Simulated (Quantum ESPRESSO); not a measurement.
Runs of Quantum ESPRESSO 7.5 on BaC2. Symmetry: I4/mmm, No. 139, tetragonal system. The conventional cell has a = 4.407 Å, b = 4.407 Å, c = 7.269 Å, α = 90.00°, β = 90.00°, γ = 90.00°. Ba (site symmetry 4/mmm) has 10 C at 3.00 to 3.18 Å as nearest neighbours. Around C (site symmetry 4mm) lie 1 C at 1.26 Å. The cell comes from a database or a generator and needn't be the stable form of this composition.

```tsv
task	level	potentials or basis	k mesh	form of the LDA correlation	gap on the mesh (eV)	pressure (GPa)	V0 of scaled cells (Å³/atom)	B0 (GPa)	largest force (eV/Å)
equation of state	PBEsol	GBRV 1.5 PBEsol	9 × 9 × 9	-	-	-	22.88	70	-
band structure	PBEsol	GBRV 1.5 PBEsol	9 × 9 × 9	-	(a)	-1.9	-	-	0.17
band structure	LDA	GBRV 1.5 LDA	9 × 9 × 9	PZ81	(b)	-3.9	-	-	0.47
dielectric tensor	LDA	GBRV 1.5 LDA	6 × 6 × 6, shifted	PZ81	-	-3.9	-	-	0.47
dielectric tensor	PBEsol	GBRV 1.5 PBEsol	6 × 6 × 6, shifted	-	-	-1.9	-	-	0.17
equation of state	LDA	GBRV 1.5 LDA	9 × 9 × 9	PZ81	-	-	22.22	75	-
```

Alike in all rows: no spin polarisation; cell as given; cutoff (eV) 612; smearing fermi-dirac 0.05 eV.

Problem. Estimate the missing entries.

Solution. (a) 1.57; (b) 1.54.

Caveats: the cell was scaled at fixed shape and fractional positions, which overstates the stiffness of a crystal with free parameters, most of all of layers and chains (some runs); spin-orbit coupling is left out, which moves the levels of the heavy elements (some runs); some levels on the path didn't converge (some runs); the cell is more than 3 GPa from zero pressure, which shifts response properties (some runs).

A k mesh can miss the band edges, and the runs leave out spin-orbit coupling on Ba.

Not every run made on this cell is shown here.

Cost: 6 timed runs behind this (inputs of 3 atoms) took 51 s to 5.7 min of wall time each (median 4.4 min), on 1 to 2 threads or MPI ranks of various AMD EPYC, Arm Neoverse and Intel Xeon processors. Of these: LDA band structure, 51 s on 2 MPI ranks; PBEsol band structure, 66 s on 2 MPI ranks; LDA equation of state, 4.3 min on 2 MPI ranks; PBEsol equation of state, 4.4 min on 2 MPI ranks. Each time covers all that its run computed. The hosts were shared with other jobs, which can slow a run.
